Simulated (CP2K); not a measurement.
The system is AlBW.

```
W Al B
1.0
     7.14094    0.00000    0.00000
    -6.42128    3.12414    0.00000
     0.00000    0.00000    3.10445
W Al B
2 2 2
Direct
  0.90958 0.09042 0.25000
  0.09042 0.90958 0.75000
  0.30014 0.69986 0.75000
  0.69986 0.30014 0.25000
  0.46548 0.53452 0.75000
  0.53452 0.46548 0.25000
```

The cell comes from a database or a generator and needn't be the stable form of this composition.

Program: CP2K 2026.2. Alike in all runs: task single point; level PBE; no spin polarisation; cell as given; k mesh 9 × 9 × 9; smearing fermi-dirac 0.05 eV. Hardware: 2 MPI ranks on Arm Neoverse V2, with other jobs on the host.

Order these runs on this cell by their wall time, lowest first.
A. potentials or basis POTENTIAL_UZH W GTH-PBE-q14, Al GTH-PBE-q3, B GTH-PBE-q3; TZV2P-MOLOPT-PBE-GTH basis; ADDED_MOS [24]
B. potentials or basis GTH_POTENTIALS W GTH-PBE-q14, Al GTH-PBE-q3, B GTH-PBE-q3; SZV-MOLOPT-SR-GTH basis; ADDED_MOS [16]
C. potentials or basis POTENTIAL_UZH W GTH-PBE-q14, Al GTH-PBE-q3, B GTH-PBE-q3; DZVP-MOLOPT-PBE-GTH basis; ADDED_MOS [24]

B (31 s), C (110 s), A (310 s).
